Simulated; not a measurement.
Computed with an electronic-structure code, DFT PBE, scalar-relativistic, plane waves, PAW. All cells share a 420 eV cutoff and Γ-centred k meshes spaced at most about 0.3 Å⁻¹ (about 0.25 or finer for metals, 2π included). Collinear spin in cells that started with moments and kept them past the coarse steps, no spin elsewhere.

All energies are static (0 K, no zero-point motion).

Compare these two cells of FePt, each relaxed at this level.

A. (site moments Fe 3.1; Pt 0.4 μB)

```cif
data_structure
_symmetry_space_group_name_H-M 'Fm-3m'
_symmetry_Int_Tables_number 225
_cell_length_a 5.0744
_cell_length_b 5.0744
_cell_length_c 5.0744
_cell_angle_alpha 90.000
_cell_angle_beta 90.000
_cell_angle_gamma 90.000
_cell_volume 130.66
loop_
_atom_site_label
_atom_site_type_symbol
_atom_site_symmetry_multiplicity
_atom_site_Wyckoff_symbol
_atom_site_fract_x
_atom_site_fract_y
_atom_site_fract_z
_atom_site_occupancy
Fe1 Fe 4 a 0.00000 0.00000 0.00000 1
Pt1 Pt 4 b 0.50000 0.00000 0.00000 1
```

B. (site moments Fe 2.8 (×2); Pt 0.5 (×2) μB)

```cif
data_structure
_symmetry_space_group_name_H-M 'P6_3/mmc'
_symmetry_Int_Tables_number 194
_cell_length_a 4.1797
_cell_length_b 4.1797
_cell_length_c 4.4977
_cell_angle_alpha 90.000
_cell_angle_beta 90.000
_cell_angle_gamma 120.000
_cell_volume 68.05
loop_
_atom_site_label
_atom_site_type_symbol
_atom_site_symmetry_multiplicity
_atom_site_Wyckoff_symbol
_atom_site_fract_x
_atom_site_fract_y
_atom_site_fract_z
_atom_site_occupancy
Fe1 Fe 2 b 0.00000 0.00000 0.25000 1
Pt1 Pt 2 d 0.33333 0.66667 0.75000 1
```

**Question.** Which would you expect to be lower, and how large is the difference?

**Answer.** A is lower, by 293 meV/atom. A has the rock salt type, space group Fm-3m (No. 225), 16.3 Å³/atom and no gap on its mesh; B has space group P6_3/mmc (No. 194), 17.0 Å³/atom and no gap. Counting all near atoms (those within 1.25 times the shortest distance at each site), A has Fe 6, Pt 6 and B has Fe 5, Pt 3. The denser one is the lower, and pressure would at first widen the difference. Even the lower one lies +0.33 eV/atom against the reference forms of the elements (uncorrected), so neither is stable at this level. Both come from invented guesses. A third cell relaxed alike, in P4/mmm (a cell as deposited in COD), lies 0.56 eV/atom below the lower of the two.

These runs have no spin–orbit coupling, which can matter for Pt. Another magnetic order may lie lower. Cells relaxed within their symmetry can be saddle points.

The ordering follows how well each framework serves metallic d bonding. Fe and Pt differ too little in electronegativity for ionic attraction to make up for an open structure, and cohesion grows with the number of near neighbours. Rock salt at least surrounds both elements evenly with unlike atoms, whereas B leaves Pt with only 3 near atoms and pushes Fe into short Fe–Fe contacts along c. Those contacts probably also explain the smaller Fe moment in B despite its larger volume per atom, since direct d–d overlap broadens the band and weakens the exchange splitting. The Pt moments are best read as induced by hybridisation with Fe.

The P4/mmm cell, presumably the well-known layered ordered phase with close-packed-like coordination, fits the same picture: it lies far enough below A to be bound against the elements. The positive energy of A therefore reflects an unsuitable structure, not an aversion of Fe to Pt. The energies alone do not separate the bonding contribution to the A–B gap from the magnetic one.

Timing: 3 of the runs behind this (PBE cell relaxation; inputs of 2 to 4 atoms) took 45 s to 3 min of wall time each, on one thread of Arm Neoverse V2. Launch command: `dft run input.yaml --threads 1 --pin off --max-ram 2560MiB --backend cpu --events-out ev --progress --plain --runs-dir out`. The hosts were shared with other jobs. The program was a development build.
